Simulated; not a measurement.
## Equilibrium volume of Zr by functional

```xyz
1
Lattice="-1.8100 1.8100 1.8100 1.8100 -1.8100 1.8100 1.8100 1.8100 -1.8100" Properties=species:S:1:pos:R:3 pbc="T T T"
Zr    0.0000    0.0000    0.0000
```

The geometry is COD entry 9008559, unchecked; take it as a test cell.

All-electron LAPW, scalar-relativistic.

Sampling and basis: a Γ-centred 16×16×16 k mesh, Fermi–Dirac smearing of 0.03 eV, basis error target 0.5 meV/atom, no spin polarisation.

With PBE, a Birch–Murnaghan fit over five volumes gives V0 = 22.84 Å³/atom, B0 = 87.4 GPa and B0′ = 3.04. At the listed cell (23.72 Å³/atom) the functionals give these pressures:

```json
{"functional": "PBE", "P (GPa)": "-3.13"}
{"functional": "LDA", "P (GPa)": "-9.53"}
{"functional": "PBEsol", "P (GPa)": "-6.78"}
{"functional": "r²SCAN", "P (GPa)": "-2.70"}
```

Taking the stiffness at this cell, B = B0 + B0′P = 77.9 GPa, to hold for all functionals, estimate each one's zero-pressure volume for this shape.

Murnaghan's form from the cell, V0 = V (1 − B0′P/B)^(−1/B0′), gives PBEsol 21.96, r²SCAN 22.95 Å³/atom, against 22.84 for PBE; in length, PBEsol -1.3 %, r²SCAN +0.2 % from PBE. Each functional's own stiffness differs, by 20 to 30 % at times, and the shifts of volume are uncertain by as much. LDA lies too far from zero pressure for this estimate.

A second PBEsol run at V/V(cell) = 0.96 gives -3.69 GPa. Use both PBEsol points to improve its estimate.

The mean modulus over that step is −ΔP/Δln V = 76 GPa. A Murnaghan curve with the same B0′ through both points has B0 = 92 GPa and V0 = 21.81 Å³/atom, which replaces the first estimate of 21.96.

A second r²SCAN run at V/V(cell) = 1.04 gives -5.70 GPa. Use both r²SCAN points to improve its estimate.

The mean modulus over that step is −ΔP/Δln V = 76 GPa. A Murnaghan curve with the same B0′ through both points has B0 = 89 GPa and V0 = 22.98 Å³/atom, which confirms the first estimate of 22.95.

Cost: 10 timed runs behind this took 10 to 14 s of wall time each (median 11 s), on one thread of Arm Neoverse V2 (where recorded). Some hosts were shared with other jobs. The program was a development build.
